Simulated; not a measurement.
CrTe2:

```xyz
3
Lattice="3.8633 0.0000 0.0000 -1.9316 3.3457 0.0000 0.0000 0.0000 6.1996" Properties=species:S:1:pos:R:3 pbc="T T T"
Te    1.9316    1.1152    4.6365
Te    0.0000    2.2305    1.5631
Cr    0.0000    0.0000    3.0998
```

The cell is a database's computed one.

- Program: an electronic-structure code
- Task: relaxation of cell and atoms
- Functional: RPBE
- Potentials or basis: built-in PAW
- Cutoff: 420 eV (not typed: the program's choice for these potentials)
- k mesh: 8 × 8 × 5
- Occupations: fermi-dirac, width 0.05 eV
- Spin: collinear spin, ferromagnetic start
- Starting moments: [0.0, 0.0, 3.0] μB

At the start: volume 26.71 Å³/atom.

**Question.** How do energy, volume and symmetry change on relaxing?

**Answer.** It ends after 7 steps and the volume is 28.51 Å³/atom (+6.7 %); space group P-3m1 (No. 164, to 0.05 Å); moment 2.52 μB per cell.

The path:
```
step  energy change (eV)  largest force (eV/Å)  volume (Å³)
   1              0.0000                0.0629        80.13
   2             -0.0136                0.0639        86.03
   3             -0.0180                0.0460        85.09
   4             -0.0191                0.0014        84.91
   5             -0.0193                0.0006        85.43
   6             -0.0193                0.0001        85.53
   7             -0.0207                0.0001        85.53
```

Final structure:
```
Te Cr
1.0
     3.88816    0.00000    0.00000
    -1.94408    3.36724    0.00000
     0.00000    0.00000    6.53244
Te Cr
2 1
Direct
  0.66667 0.33333 0.73730
  0.33333 0.66667 0.26270
  0.00000 0.00000 0.50000
```

Caveat: the plane-wave basis is chosen anew once the cell has moved, so the energies of steps on either side of that aren't comparable; this functional lacks dispersion, which binds the layers, so the pressure and a relaxed spacing across them are unreliable; a cell with one magnetic atom can't hold antiferromagnetic order, which such compounds often take; the PAW data sets come from PBE, with cores solved anew for the run's functional, which leaves a small shift of forces and pressure.

Run time: the RPBE cell relaxation behind this (3 atoms in its input) needed 40 s on 2 threads of Arm Neoverse V2, with a peak memory of 0.48 GiB. The command was `dft run input.yaml --threads 2 --pin off --max-ram 5632MiB --backend cpu --events-out ev --progress --plain --runs-dir out`. The host was shared with other jobs. The program was a development build.
